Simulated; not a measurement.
**Structures of Ni₃Pt: which is lowest?**

Plane-wave DFT with scalar-relativistic PAW potentials, cutoff 420 eV, Γ-centred meshes chosen by cell and gap, Gaussian smearing with energies taken to zero width. Every cell was relaxed (cell and atoms) in a run of its own, within the symmetry of its start. Functional: PBEsol.

Relaxed structures (starts from databases or built by putting these elements on another compound's sites):
A. Pm-3m, 4 atoms in the computed cell, a = 3.599 Å; sites (symmetry × multiplicity) Ni 4/mm.m × 3, Pt m-3m × 1; start: built
B. I4/mmm, 4 atoms in the computed cell, a = 3.602 Å, c = 7.185 Å; sites (symmetry × multiplicity) Ni -4m2 × 4 + 4/mmm × 2, Pt 4/mmm × 2; start: database

Q: Rank them by energy. Could pressure change the order?

A:
```csv
structure,group,E − E(lowest) (meV/atom),V (Å³/atom),gap on mesh (eV)
B,I4/mmm,0.0,11.65,0.00
A,Pm-3m,3.5,11.66,0.00
```

B and A are level within the 5 meV/atom that separate runs leave open. The two lowest differ in volume by under 3 %, too little for a first-order estimate of what pressure does to that pair (other pairs aren't weighed here). Other structures may lie lower than all of these, and vibrations aren't counted.

Spin-orbit coupling is left out, which matters for the bands of heavy elements. Magnetic cells started from one order each; another order can shift an energy by tens of meV per atom.

Time and hardware: of two timed runs behind this (PBEsol cell relaxation; inputs of 4 atoms), the shorter took 27 s of wall time and the longer 5.5 min, on one thread of Intel Xeon 6975P-C (Granite Rapids), where recorded. Some hosts were shared, and the program was a development build.
